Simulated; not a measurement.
The following input was run with an electronic-structure code.

```yaml
crystal:
  lattice:
    - [7.4150093325, 0.0, 0.0]
    - [-3.7075046663, 6.4215864512, 0.0]
    - [0.0, 0.0, 7.019787786]
  atoms:
    - { symbol: Sn, position: [0.0, 0.0, 0.0] }
    - { symbol: Sn, position: [0.0, 0.5, 0.0] }
    - { symbol: Sn, position: [0.5, 0.0, 0.0] }
    - { symbol: Sn, position: [0.5, 0.5, 0.0] }
    - { symbol: S, position: [0.1656542714, 0.3313085428, 0.2113091493] }
    - { symbol: S, position: [0.1656542714, 0.8343457286, 0.2113091493] }
    - { symbol: S, position: [0.6666666667, 0.3333333333, 0.2053165572] }
    - { symbol: S, position: [0.6686914572, 0.8343457286, 0.2113091493] }
    - { symbol: S, position: [0.3313085428, 0.1656542714, 0.7886908507] }
    - { symbol: S, position: [0.3333333333, 0.6666666667, 0.7946834428] }
    - { symbol: S, position: [0.8343457286, 0.1656542714, 0.7886908507] }
    - { symbol: S, position: [0.8343457286, 0.6686914572, 0.7886908507] }
    - { symbol: Na, position: [0.0, 0.0, 0.5] }
basis:
  ecutwfc: 500
kpoints:
  mp_grid: { grid: [6, 6, 4] }
hamiltonian:
  xc: r2scan
scf:
  occupations: { method: gaussian, width: 0.1 }
output:
  forces: true
  stress: true
  eigenvalues: true
relax:
  adjacent_minimum: "off"
  f_tol: 0.025
  max_steps: 70
  cell: { stress_tol: 0.12 }
```

Command:
```bash
dft run input.yaml --threads 2 --pin off --max-ram 5120MiB --backend cpu --events-out ev --progress --plain --runs-dir out
```

All numbers below come from DFT r2SCAN, scalar-relativistic, plane waves, PAW.

From the run's log, abridged (iterations and final results):

```
SCF iter   1: F=—  HF=-32897.256233 eV  |F-HF|=—  |Δ(HF+E_count)|=         —  Δρ=5.18e-3  dr2=8.47e-2  dr2_τ=5.13e-2  ethr=1.77e-3  ⟨swp⟩=8.0  Hψ=7217  notcnv=0  defer=18
SCF iter   2: F=—  HF=-32897.377575 eV  |F-HF|=—  |Δ(HF+E_count)|=   1.21e-1  Δρ=2.77e-3  dr2=3.38e-2  dr2_τ=1.06e-3  ethr=7.50e-5  ⟨swp⟩=2.0  Hψ=3444  notcnv=0  defer=180
SCF iter   3: F=—  HF=-32897.365089 eV  |F-HF|=—  |Δ(HF+E_count)|=   1.25e-2  Δρ=8.34e-4  dr2=4.13e-3  dr2_τ=4.51e-5  ethr=2.99e-5  ⟨swp⟩=2.0  Hψ=2865  notcnv=0  defer=180
SCF iter   4: F=—  HF=-32897.364754 eV  |F-HF|=—  |Δ(HF+E_count)|=   3.34e-4  Δρ=3.82e-4  dr2=8.85e-4  dr2_τ=4.35e-5  ethr=3.65e-6  ⟨swp⟩=2.0  Hψ=2098  notcnv=0  defer=180
SCF iter   5: F=—  HF=-32897.364518 eV  |F-HF|=—  |Δ(HF+E_count)|=   2.36e-4  Δρ=8.36e-5  dr2=2.18e-5  dr2_τ=6.09e-7  ethr=7.83e-7  ⟨swp⟩=2.0  Hψ=2841  notcnv=0  defer=180
SCF iter   6: F=—  HF=-32897.364711 eV  |F-HF|=—  |Δ(HF+E_count)|=   1.93e-4  Δρ=2.98e-5  dr2=2.11e-6  dr2_τ=1.40e-7  ethr=1.93e-8  ⟨swp⟩=2.0  Hψ=2891  notcnv=0  defer=180
SCF iter   7: F=—  HF=-32897.364710 eV  |F-HF|=—  |Δ(HF+E_count)|=   7.40e-7  Δρ=5.53e-6  dr2=1.47e-7  dr2_τ=3.55e-9  ethr=1.87e-9  ⟨swp⟩=2.0  Hψ=2871  notcnv=0  defer=180
SCF iter   8: F=-32897.364710 eV  HF=-32897.364710 eV  |F-HF|=7.01e-9  |Δ(HF+E_count)|=   4.10e-9  Δρ=1.61e-6  dr2=1.38e-8  dr2_τ=5.37e-10  ethr=8.85e-11  ⟨swp⟩=13.0  Hψ=8128  notcnv=0
SCF 1 converged in 8 iterations: F = -32897.364710 eV  dr2 = 1.38e-8
relax step   1: F+E_penalty+E_count = -32897.36471016 eV  Δ(F+E_penalty+E_count) = +0.000e0 eV  max|allowed force component| = 5.100e-2 eV/Å  Δτ_max = 0.0000 Å  P = +0.119 GPa  Ω = 334.255 Å³  (8 SCF iters, dr2 threshold 1.00e-7 eV, accepted)
Crystal: 13 atoms, lattice volume = 334.344 Å³
Basis set: ecut = 500 eV, 8479 PW (Γ), exchange–correlation on 240×240×216 points (64 copies of the dense FFT grid, shifted against one another)
Initial density: handed on by an earlier stage of this run
Initial wavefunctions: those handed on with the density
SCF iter   1: F=—  HF=-32897.360982 eV  |F-HF|=—  |Δ(HF+E_count)|=         —  Δρ=5.64e-4  dr2=1.30e-3  dr2_τ=1.79e-3  ethr=1.11e-6  ⟨swp⟩=2.3  Hψ=8015  notcnv=0
SCF iter   2: F=—  HF=-32897.362882 eV  |F-HF|=—  |Δ(HF+E_count)|=   1.90e-3  Δρ=2.18e-4  dr2=3.26e-4  dr2_τ=7.34e-6  ethr=1.11e-6  ⟨swp⟩=2.0  Hψ=3055  notcnv=0
SCF iter   3: F=—  HF=-32897.362833 eV  |F-HF|=—  |Δ(HF+E_count)|=   4.90e-5  Δρ=8.85e-5  dr2=6.62e-5  dr2_τ=1.51e-6  ethr=2.89e-7  ⟨swp⟩=2.0  Hψ=2273  notcnv=0
SCF iter   4: F=—  HF=-32897.363003 eV  |F-HF|=—  |Δ(HF+E_count)|=   1.70e-4  Δρ=1.92e-5  dr2=2.54e-6  dr2_τ=2.06e-8  ethr=5.86e-8  ⟨swp⟩=2.0  Hψ=2292  notcnv=0
SCF iter   5: F=-32897.363003 eV  HF=-32897.363003 eV  |F-HF|=9.75e-8  |Δ(HF+E_count)|=   1.69e-7  Δρ=6.06e-6  dr2=1.45e-7  dr2_τ=5.65e-9  ethr=2.49e-10  ⟨swp⟩=8.7  Hψ=8820  notcnv=0
SCF 2 converged in 5 iterations: F = -32897.363003 eV  dr2 = 1.45e-7
relax step   2: F+E_penalty+E_count = -32897.36300260 eV  Δ(F+E_penalty+E_count) = +1.708e-3 eV  max|allowed force component| = 8.457e-2 eV/Å  Δτ_max = 0.0091 Å  P = -0.027 GPa  Ω = 334.344 Å³  energy of the carried Pulay correction = -7.670e-6 eV  (5 SCF iters, dr2 threshold 2.81e-7 eV, rejected (line search))
Crystal: 13 atoms, lattice volume = 334.873 Å³
Basis set: ecut = 500 eV, 8503 PW (Γ), exchange–correlation on 240×240×216 points (64 copies of the dense FFT grid, shifted against one another)
SCF iter   1: F=—  HF=-32897.365152 eV  |F-HF|=—  |Δ(HF+E_count)|=         —  Δρ=3.96e-4  dr2=6.86e-4  dr2_τ=1.03e-3  ethr=8.29e-7  ⟨swp⟩=3.0  Hψ=7657  notcnv=0
SCF iter   2: F=—  HF=-32897.366060 eV  |F-HF|=—  |Δ(HF+E_count)|=   9.08e-4  Δρ=1.77e-4  dr2=2.72e-4  dr2_τ=5.32e-6  ethr=6.07e-7  ⟨swp⟩=2.0  Hψ=3033  notcnv=0
SCF iter   3: F=—  HF=-32897.366008 eV  |F-HF|=—  |Δ(HF+E_count)|=   5.20e-5  Δρ=5.71e-5  dr2=2.22e-5  dr2_τ=7.06e-7  ethr=2.41e-7  ⟨swp⟩=2.0  Hψ=2267  notcnv=0
SCF iter   4: F=—  HF=-32897.365994 eV  |F-HF|=—  |Δ(HF+E_count)|=   1.41e-5  Δρ=1.22e-5  dr2=3.87e-7  dr2_τ=1.77e-8  ethr=1.96e-8  ⟨swp⟩=2.0  Hψ=2398  notcnv=0
SCF iter   5: F=—  HF=-32897.366181 eV  |F-HF|=—  |Δ(HF+E_count)|=   1.87e-4  Δρ=3.01e-6  dr2=3.95e-8  dr2_τ=1.80e-9  ethr=3.42e-10  ⟨swp⟩=2.0  Hψ=2687  notcnv=0
SCF iter   6: F=—  HF=-32897.366181 eV  |F-HF|=—  |Δ(HF+E_count)|=   2.71e-9  Δρ=7.84e-7  dr2=2.21e-9  dr2_τ=7.71e-11  ethr=3.50e-11  ⟨swp⟩=2.0  Hψ=2896  notcnv=0
SCF iter   7: F=-32897.366181 eV  HF=-32897.366181 eV  |F-HF|=3.27e-10  |Δ(HF+E_count)|=  8.73e-11  Δρ=3.12e-7  dr2=4.58e-10  dr2_τ=1.48e-11  ethr=1.00e-12  ⟨swp⟩=10.5  Hψ=8525  notcnv=0
SCF 3 converged in 7 iterations: F = -32897.366181 eV  dr2 = 4.58e-10
relax step   3: F+E_penalty+E_count = -32897.36618051 eV  Δ(F+E_penalty+E_count) = -1.470e-3 eV  max|allowed force component| = 8.196e-3 eV/Å  Δτ_max = 0.0025 Å  P = +0.021 GPa  Ω = 334.873 Å³  energy of the carried Pulay correction = -5.327e-5 eV  (7 SCF iters, accepted)
Crystal: 13 atoms, lattice volume = 335.820 Å³
Basis set: ecut = 500 eV, 8551 PW (Γ), exchange–correlation on 240×240×216 points (64 copies of the dense FFT grid, shifted against one another)
SCF iter   1: F=—  HF=-32897.364970 eV  |F-HF|=—  |Δ(HF+E_count)|=         —  Δρ=2.21e-4  dr2=1.66e-4  dr2_τ=8.37e-4  ethr=1.88e-7  ⟨swp⟩=3.0  Hψ=7607  notcnv=0
SCF iter   2: F=—  HF=-32897.366539 eV  |F-HF|=—  |Δ(HF+E_count)|=   1.57e-3  Δρ=9.20e-5  dr2=5.39e-5  dr2_τ=8.88e-7  ethr=1.47e-7  ⟨swp⟩=2.9  Hψ=3114  notcnv=0
SCF iter   3: F=—  HF=-32897.366533 eV  |F-HF|=—  |Δ(HF+E_count)|=   5.44e-6  Δρ=3.72e-5  dr2=6.50e-6  dr2_τ=2.14e-7  ethr=4.77e-8  ⟨swp⟩=3.0  Hψ=3244  notcnv=0
SCF iter   4: F=—  HF=-32897.366715 eV  |F-HF|=—  |Δ(HF+E_count)|=   1.82e-4  Δρ=1.16e-5  dr2=6.39e-7  dr2_τ=2.12e-8  ethr=5.75e-9  ⟨swp⟩=2.0  Hψ=2355  notcnv=0
SCF iter   5: F=—  HF=-32897.366715 eV  |F-HF|=—  |Δ(HF+E_count)|=   1.75e-7  Δρ=2.82e-6  dr2=2.78e-8  dr2_τ=1.42e-9  ethr=5.65e-10  ⟨swp⟩=2.0  Hψ=2949  notcnv=0
SCF iter   6: F=—  HF=-32897.366715 eV  |F-HF|=—  |Δ(HF+E_count)|=   5.44e-9  Δρ=8.20e-7  dr2=2.48e-9  dr2_τ=1.37e-10  ethr=2.46e-11  ⟨swp⟩=2.0  Hψ=2979  notcnv=0
SCF iter   7: F=-32897.366715 eV  HF=-32897.366715 eV  |F-HF|=2.84e-10  |Δ(HF+E_count)|=    0.00e0  Δρ=3.05e-7  dr2=3.93e-10  dr2_τ=4.44e-12  ethr=1.00e-12  ⟨swp⟩=9.5  Hψ=7724  notcnv=0
SCF 4 converged in 7 iterations: F = -32897.366715 eV  dr2 = 3.93e-10
relax step   4: F+E_penalty+E_count = -32897.36671479 eV  Δ(F+E_penalty+E_count) = -5.343e-4 eV  max|allowed force component| = 9.597e-3 eV/Å  Δτ_max = 0.0050 Å  P = +0.017 GPa  Ω = 335.820 Å³  energy of the carried Pulay correction = -1.346e-4 eV  (7 SCF iters, accepted)
Initial wavefunctions: pseudopotential atomic-orbital guess (no wavefunctions were taken with the density)
SCF iter   1: F=—  HF=-32897.366626 eV  |F-HF|=—  |Δ(HF+E_count)|=         —  Δρ=2.01e-5  dr2=2.87e-8  dr2_τ=2.84e-8  ethr=7.59e-8  ⟨swp⟩=4.1  Hψ=12461  notcnv=0
SCF iter   2: F=—  HF=-32897.366848 eV  |F-HF|=—  |Δ(HF+E_count)|=   2.23e-4  Δρ=8.64e-7  dr2=2.37e-9  dr2_τ=1.23e-10  ethr=2.54e-11  ⟨swp⟩=3.5  Hψ=3909  notcnv=0
SCF iter   3: F=—  HF=-32897.366848 eV  |F-HF|=—  |Δ(HF+E_count)|=  5.09e-11  Δρ=3.82e-7  dr2=1.06e-9  dr2_τ=2.94e-11  ethr=1.00e-12  ⟨swp⟩=9.5  Hψ=8109  notcnv=0
SCF iter   4: F=-32897.366848 eV  HF=-32897.366848 eV  |F-HF|=2.18e-11  |Δ(HF+E_count)|=  2.04e-10  Δρ=8.75e-8  dr2=2.40e-11  dr2_τ=1.31e-12  ethr=1.00e-12  ⟨swp⟩=4.7  Hψ=5231  notcnv=0
SCF 5 converged in 4 iterations: F = -32897.366848 eV  dr2 = 2.40e-11
SCF converged after 4 iterations
Free energy (F): -32897.366848 eV
Harris-Foulkes:  -32897.366848 eV  (|F-HF|=2.18e-11)
Internal energy: -32897.351544 eV  (E = F + TS)
E sigma→0 (E₀):  -32897.359196 eV
Entropy (-TS):   -0.015304 eV (-1.177 meV/atom)
Fermi energy:    6.293238 eV
--- Per-component energies (eV) ---
  E_band       = -932.475208
  E_kinetic    = 1719.105708
  E_local      = -9490.646649  (includes V_loc(G=0)·N_el)
  E_nonlocal   = 218.006402
  E_hartree    = 4678.001015
  E_xc         = -2261.527912
  E_vxc        = -1219.291473  (∫ρ·V_xc dr)
  E_paw        = -21802.510073  (= ΣΔE_a)
  E_vpaw       = -1582.047902  (= ΣTr[D̂ρ^β])
  E_aug_tail   = 0.000008  (compensation charges beyond the density's cutoff)
  E_vtau       = 66.396590  (kinetic-family band-sum trace: ∫τ·v_τ [+ j·A + Jᵃ·Aᵃ] dr)
  E_ewald      = -5959.816922
  E_core_change = 2.036878  (= ΣΔE_core)
  E_smearing   = -0.015304  (= −TS)
--- Forces (eV/Å), atoms counted from 1 ---
  atom   1  Sn     0.00000000     0.00000000     0.00000000
  atom   2  Sn     0.00000000     0.00000000     0.00000000
  atom   3  Sn     0.00000000     0.00000000     0.00000000
  atom   4  Sn     0.00000000     0.00000000     0.00000000
  atom   5  S      0.00000000    -0.00215732    -0.00758701
  atom   6  S     -0.00186829     0.00107866    -0.00758701
  atom   7  S      0.00000000     0.00000000    -0.00960247
  atom   8  S      0.00186829     0.00107866    -0.00758701
  atom   9  S     -0.00186829    -0.00107866     0.00758701
  atom  10  S      0.00000000     0.00000000     0.00960247
  atom  11  S      0.00186829    -0.00107866     0.00758701
  atom  12  S      0.00000000     0.00215732     0.00758701
  atom  13  Na     0.00000000     0.00000000     0.00000000
--- Stress (GPa, compression-positive) ---
        0.021609       0.000000       0.000000
        0.000000       0.021609       0.000000
        0.000000       0.000000       0.007901
  P = ⅓ Tr σ = 0.0170 GPa (0.170 kbar)
--- Band table (eV; the first three rows and the last of 24) ---
  k-point 0: bands = ["-48.6434", "-19.0695", "-19.0483", "-19.0483", "-17.1900", "-17.1900", "-17.1577", "-17.0982", "-17.0982", "-17.0878", "-17.0878", "-17.0854", "-17.0546", "-17.0518", "-17.0518", "-17.0418", "-17.0172", "-17.0172", "-17.0151", "-17.0041", "-17.0041", "-16.9810", "-16.9810", "-16.9793", "-9.6367", "-7.9243", "-7.8674", "-7.8650", "-7.8650", "-7.3172", "-7.2871", "-7.2871", "-2.5046", "-2.4884", "-2.4884", "-0.9094", "-0.2193", "-0.0497", "-0.0497", "1.8264", "1.8264", "1.9569", "1.9569", "1.9887", "2.0988", "3.4445", "3.5067", "3.5067", "3.5225", "3.6556", "3.6556", "3.8519", "3.8519", "3.9314", "4.0295", "4.0295", "5.9560", "5.9560", "6.0279", "6.5228", "8.4278", "9.19 ...
  k-point 1: bands = ["-48.6434", "-19.0697", "-19.0483", "-19.0483", "-17.1900", "-17.1900", "-17.1577", "-17.0983", "-17.0983", "-17.0878", "-17.0878", "-17.0852", "-17.0546", "-17.0518", "-17.0518", "-17.0418", "-17.0172", "-17.0172", "-17.0150", "-17.0041", "-17.0041", "-16.9810", "-16.9810", "-16.9793", "-9.6245", "-7.9513", "-7.8640", "-7.8601", "-7.8601", "-7.3182", "-7.2915", "-7.2915", "-2.5121", "-2.5002", "-2.5002", "-0.7822", "-0.2684", "-0.0851", "-0.0851", "1.8558", "1.8558", "1.9984", "2.0394", "2.0394", "2.1817", "3.1527", "3.5168", "3.5168", "3.5204", "3.6513", "3.6513", "3.8415", "3.8415", "3.9082", "4.0339", "4.0339", "5.9095", "5.9095", "6.0020", "6.8314", "8.4261", "9.29 ...
  k-point 2: bands = ["-48.6434", "-19.0699", "-19.0483", "-19.0483", "-17.1900", "-17.1900", "-17.1578", "-17.0983", "-17.0983", "-17.0878", "-17.0878", "-17.0850", "-17.0546", "-17.0518", "-17.0518", "-17.0418", "-17.0172", "-17.0172", "-17.0150", "-17.0041", "-17.0041", "-16.9810", "-16.9810", "-16.9793", "-9.6121", "-7.9783", "-7.8605", "-7.8552", "-7.8552", "-7.3193", "-7.2959", "-7.2959", "-2.5193", "-2.5118", "-2.5118", "-0.6396", "-0.3182", "-0.1195", "-0.1195", "1.8724", "1.8724", "2.0083", "2.1473", "2.1473", "2.2702", "2.8292", "3.5049", "3.5049", "3.5665", "3.6447", "3.6447", "3.8313", "3.8313", "3.8850", "4.0387", "4.0387", "5.8878", "5.8878", "5.9871", "7.1122", "8.4214", "9.30 ...
  k-point 23: bands = ["-48.6434", "-19.0699", "-19.0483", "-19.0483", "-17.1631", "-17.1631", "-17.1206", "-17.1071", "-17.1071", "-17.0842", "-17.0795", "-17.0795", "-17.0722", "-17.0722", "-17.0518", "-17.0252", "-17.0252", "-17.0234", "-17.0142", "-17.0135", "-17.0135", "-16.9968", "-16.9968", "-16.9885", "-8.8114", "-8.7457", "-8.7457", "-7.5165", "-7.4143", "-7.4143", "-7.3690", "-7.3690", "-2.6737", "-1.3700", "-1.3580", "-1.3580", "0.5777", "0.5777", "0.8555", "1.0919", "1.1281", "1.1281", "1.4370", "1.5988", "1.5988", "2.7808", "2.7898", "2.7898", "3.3569", "3.3569", "3.3981", "3.4606", "3.5546", "3.5546", "3.6527", "3.6527", "7.1687", "7.2412", "7.2412", "7.3123", "9.8264", "9.9064 ...
--- Relaxed structure (4 steps of the walk, 3 accepted, 1 SCFs on fresh bases) ---
  F+E_penalty+E_count = -32897.36684810 eV   max|allowed force component| = 9.602e-3 eV/Å   (the final SCF, on the basis selected at the relaxed cell)
  cell:  # Å, volume = 335.8197 Å³
    - [7.40856453, 0.0, 0.0]
    - [-3.70428226, 6.41600509, 0.0]
    - [0.0, 0.0, 7.06492172]
  atoms:
    - { symbol: Sn, position: [0.0, 0.0, 0.0] }
    - { symbol: Sn, position: [0.0, 0.5, 0.0] }
    - { symbol: Sn, position: [0.49999999, 0.0, 0.0] }
    - { symbol: Sn, position: [0.5, 0.5, 0.0] }
    - { symbol: S, position: [0.16529196, 0.33058393, 0.21061874] }
    - { symbol: S, position: [0.16529196, 0.83470803, 0.21061874] }
    - { symbol: S, position: [0.66666666, 0.33333333, 0.20508171] }
    - { symbol: S, position: [0.66941606, 0.83470803, 0.21061874] }
    - { symbol: S, position: [0.33058393, 0.16529196, 0.78938125] }
    - { symbol: S, position: [0.33333333, 0.66666666, 0.79491828] }
    - { symbol: S, position: [0.83470803, 0.16529196, 0.78938125] }
    - { symbol: S, position: [0.83470803, 0.66941606, 0.78938125] }
    - { symbol: Na, position: [0.0, 0.0, 0.49999999] }
```

The relaxation met its thresholds.

It took 3.3 min on 2 threads of Arm Neoverse V2 (shared host), peak memory 1.7 GiB.